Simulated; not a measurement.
A run on InGa3N4 that went wrong

Someone meant to compute InGa3N4 with PBE, plane waves and PAW and wrote this input.

```yaml
crystal:
  lattice:
    - [3.3056061984, 0.0, 0.0]
    - [-1.6528030992, 2.8627389427, 0.0]
    - [0.0, 0.0, 10.825164]
  atoms:
    - { symbol: In, position: [0.0, 0.0, 0.998534] }
    - { symbol: Ga, position: [0.6666666667, 0.3333333333, 0.259491] }
    - { symbol: Ga, position: [0.6666666667, 0.3333333333, 0.738009] }
    - { symbol: Ga, position: [0.0, 0.0, 0.498224] }
    - { symbol: "N", position: [0.6666666667, 0.3333333333, 0.079963] }
    - { symbol: "N", position: [0.6666666667, 0.3333333333, 0.555965] }
    - { symbol: "N", position: [0.0, 0.0, 0.316436] }
    - { symbol: "N", position: [0.0, 0.0, 0.795179] }
total_charge: -1
basis:
  ecutwfc: 420
kpoints:
  mp_grid: { grid: [12, 12, 4] }
hamiltonian:
  xc: pbe
scf:
  occupations: { method: fixed }
output:
  forces: true
  stress: true
  eigenvalues: true
```

Command:

```bash
dft run input.yaml --threads 2 --pin off --max-ram 5120MiB --backend cpu --events-out ev --progress --plain --runs-dir out
```

From the log:

```text
Error: inconsistent input (scf.occupations.method, magnetization): a σ = 0 step fill (method: fixed, or a smearing width below the step floor) cannot realise an odd electron count (73) without a locked total moment — the per-k integer fill puts the same N_el/2 bands in each spin channel …
```

Problem. Name the fault and the cure.

Solution. The fault is a charge on a gapped cell under fixed occupations. An odd number of electrons can't fill whole bands in two equal spin channels. The cure is a smearing, or a spin lock.

Mended input, as a difference:

```diff
 scf:
-  occupations: { method: fixed }
+  occupations: { method: gaussian, width: 0.05 }
```

Result of the mended run: a pressure of 2.36 GPa, a largest force of 1.308 eV/Å, no gap.

Time of the mended run: 36 s on 2 threads of Intel(R) Xeon(R) Processor @ 2.50GHz (Skylake/Cascade Lake) (shared host), peak memory 0.54 GiB.